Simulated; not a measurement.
ZrSi: strain energy, fitted

ZrSi, Cmcm, a = 3.772 Å, b = 9.961 Å, c = 3.770 Å. The structure is a COD entry; whether it is the stable form wasn't checked. The program: PBE, PAW, 420 eV, Γ-centred 10×4×10 mesh on 8 atoms, Gaussian smearing 0.10 eV; no spin polarisation. Series: strain along c alone, the other axes held, atoms relaxed; x is the strain in per cent. y is the free energy over the unstrained cell, V0 = 17.705 Å³/atom.

| x (%) | y (meV/atom) |
| --- | --- |
| -4.5 | 30.32 |
| -3.0 | ? |
| -1.5 | 2.97 |
| 0.0 | 0.00 |
| 1.5 | 3.11 |
| 3.0 | 11.67 |
| 4.5 | 24.98 |

Task: Fit y = c2 x² + c3 x³ to the other rows, turn c2 into a modulus, and predict the missing energy.

Result: Least squares on the rows shown. y = 1.3669 x² − 0.028987 x³. In eV per unit strain² c2 is 13.67; this is C33 with relaxed ions (E = ½ C33 V0 ε²): 2 × 13.67 × 160.2 / (17.705) = 247 GPa. At x = -3.0 the fit asked for gives 13.08 meV/atom. The run gave 12.82 meV/atom, so the fit is 0.26 meV/atom too high, within twice the rms miss on the fitted rows (0.13 meV/atom).

Wall times with 8 atoms in the input, where recorded: PBE single point, 28 s; PBE relaxation (6 runs), 91 to 96 s each. They ran on one thread of Arm Neoverse V2. This isn't a like-for-like benchmark. The hosts were shared, and the program was a development build.
